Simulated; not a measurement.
# Ta$_{3}$Ru (Cmmm), random displacements

Method: DFT PBEsol, scalar-relativistic, plane waves, PAW. Settings: plane waves to 420 eV, k-mesh 18×18×6 (Γ-centred), Gaussian smearing 0.15 eV. Spin–orbit coupling is left out, which can shift energies with elements as heavy as these. No spin polarisation. Energies are free energies at this smearing, counted from the undisturbed cell; pressure is positive in compression.

The undisturbed cell (relaxed at this level; it needn't be the usual structure):

```
Ta Ru
1.0
     1.63462   -2.31805    0.00000
     1.63462    2.31805    0.00000
     0.00000    0.00000    8.74577
Ta Ru
3 1
Cartesian
  1.6346 0.0000 6.6779
  0.0000 0.0000 4.3729
  1.6346 0.0000 2.0679
  0.0000 0.0000 0.0000
```

The atoms are displaced (Å, in the unstrained cell):

```tsv
atom	ux	uy	uz
Ta1	-0.102	0.011	-0.149
Ta2	0.003	-0.036	0.199
Ta3	-0.027	0.062	-0.156
Ru4	0.127	-0.037	0.105
```

Strain (Voigt, engineering shear): (0.0565, 0.0320, -0.0385, 0.0158, 0.1173, -0.0472).

(1) What are the energy change, the stress and the forces?

## Answers

(1) ΔE = 352.3 meV/atom; stress (xx, yy, zz, yz, xz, xy; compression positive) (5.75, -5.83, 11.70, -0.41, -9.49, 3.42) GPa.
```
atom Fx (eV/Å) Fy Fz
 Ta1       0.25  -0.09   3.34
 Ta2       0.18   0.11  -3.96
 Ta3       0.06  -0.25   2.06
 Ru4      -0.49   0.22  -1.44
```

Cost: 1 run of about 1.1 core-minutes, on AMD EPYC 9R45 (Zen 5) (shared hosts).